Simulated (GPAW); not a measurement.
Crystal: Fe.

```
Fe
1.0
     2.41537    0.00000    0.00000
     1.20126    2.35867    0.00000
     0.00726   -0.00016    4.27309
Fe
2
Direct
  0.13700 0.22948 0.25000
  0.86300 0.77052 0.75000
```

This isn't the form of Fe at room conditions, which is bcc.

Base run:

```yaml
Program: GPAW 26.7.0
Functional: PBEsol
Potentials_or_basis: PAW data sets generated in the run's folder for this functional
Cutoff: 600 eV
Basis: pw
k_mesh: 12 × 11 × 6
Occupations: fermi-dirac, width 0.05 eV
Spin: collinear spin, ferromagnetic start
Starting_moments: "[3.0, 3.0] μB"
```

Its results: pressure -10.0 GPa; net moment 4.99 μB per cell; site moments Fe +2.49 μB; largest force 0.085 eV/Å.

**Question.** The run is repeated on the same cell with these changes: k mesh from 12 × 11 × 6 to 8 × 7 × 4. What comes out?

**Answer.** Pressure -8.6 GPa; net moment 5.11 μB per cell; site moments Fe +2.54 μB; largest force 0.074 eV/Å.

Caveats: some runs use coarse meshes.

Not every run made on this cell is shown here.

Wall-clock times with 2 atoms in the input: PBEsol band structure, 2.9 min on one thread of Arm Neoverse N1; PBEsol single point, 3.3 min on one thread of Arm Neoverse V2. The times give a sense of scale, and aren't a controlled comparison. The hosts were shared, so the times are rough.
